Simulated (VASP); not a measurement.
Input of a VASP 6.6.1 run:

INCAR

```
SYSTEM = AlAu
ALGO = Fast
EDIFF = 1E-6
ENCUT = 520
GGA = PS
ISIF = 2
ISMEAR = 0
LASPH = .True.
LCHARG = .False.
LREAL = .False.
LWAVE = .False.
NBANDS = 14
NELM = 100
PREC = Accurate
SIGMA = 0.1
```

The input KPOINTS:

```
k-points
0
Gamma
  12 12 12
  0 0 0
```

POSCAR

```
AlAu
1.0
    3.1588506110      0.0223741575     -0.0758271158
    0.0223741575      3.3175975151      0.0387195434
   -0.0758271158      0.0387195434      3.1862218786
Al Au
1 1
Direct
   -0.0023666679      0.0031048946      0.0084461817
    0.5023666679      0.4968951054      0.4915538183
```

Potentials or basis: VASP PAW PBE potentials, release 64 (Al, Au).

The run is started by

```console
$ cat potpaw_PBE.64/Al/POTCAR potpaw_PBE.64/Au/POTCAR > POTCAR
$ mpirun -np 1 vasp_std > vasp.out
```

Q: What does it give for the pressure?

A: -4.2 GPa.

Q: What does it give for the largest force?

A: 0.064 eV/Å.

Q: What does it give for the band gap on the k mesh?

A: None (metal or under the smearing width).

Stress tensor (GPa, compression positive):
```
-3.85  0.11  0.08
 0.11 -4.94  0.40
 0.08  0.40 -3.93
```

Caveat: the PAW data sets were made with another functional, which shifts forces and pressure a little. Spin-orbit coupling is left out, which matters for the levels of Au.

Time and hardware: the PBEsol single point behind this (2 atoms in its input) needed 2.2 min of wall time on one MPI rank of AMD EPYC 9R45 (Zen 5). The host was shared with other jobs, which can slow a run.
